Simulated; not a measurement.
One structure type (P6_3mc), one member withheld

Method: DFT, PBE, all-electron LAPW, scalar-relativistic.

All cells have space group P6_3mc and are held fixed (conventional cell and sites). Prototypes and MP cells are computed structures that needn't be known or stable phases of these compounds. Gaps are the smallest over the k mesh and a high-symmetry path; Bader charges come from PAW runs of the same cells. Open d or f shells run without spin or U come out metallic where the real compound may not be. Semilocal functionals give too small gaps and can close them; gaps under 0.4 eV may also close off the mesh.

No spin–orbit coupling, which matters for the heavy atoms here.

HgS: a = 4.24 Å, b = 4.24 Å, c = 6.92 Å, α = 90.00°, β = 90.00°, γ = 120.00°; Hg 2b (0.333 0.667 0.000), S 2b (0.333 0.667 0.376); 12×12×6 mesh, smearing 0.05 eV, wurtzite type, relaxed by us
BeS: a = 3.44 Å, b = 3.44 Å, c = 5.67 Å, α = 90.00°, β = 90.00°, γ = 120.00°; Be 2b (0.333 0.667 0.001), S 2b (0.333 0.667 0.375); 13×13×7 mesh, smearing 0.08 eV, wurtzite type, relaxed by us
CdS: a = 4.13 Å, b = 4.13 Å, c = 6.75 Å, α = 90.00°, β = 90.00°, γ = 120.00°; Cd 2b (0.333 0.667 0.000), S 2b (0.333 0.667 0.385); 8×8×4 mesh, smearing 0.02 eV, COD 9008862, reported, may be off

```csv
compound,P (GPa),gap (eV),Bader charges (e)
HgS,0.0,none,"Hg +0.54, S -0.54"
BeS,0.0,3.71,"Be +1.62, S -1.62"
```

Task: Predict the row of CdS (no spin polarisation).

Result: P (GPa): 2.6, gap (eV): 1.23, Bader charges (e): Cd +0.86, S -0.86.

Run times: 6 timed runs behind this (inputs of 4 atoms) needed 27 s to 4.2 min of wall time each (median 37 s), on one thread of Arm Neoverse V1 (where recorded). Launch command of the longest: `dft run input.yaml --threads 1 --pin off --max-ram 3072MiB --backend cpu --events-out ev --progress --plain --runs-dir out`. Some hosts were shared with other jobs. The program was a development build.
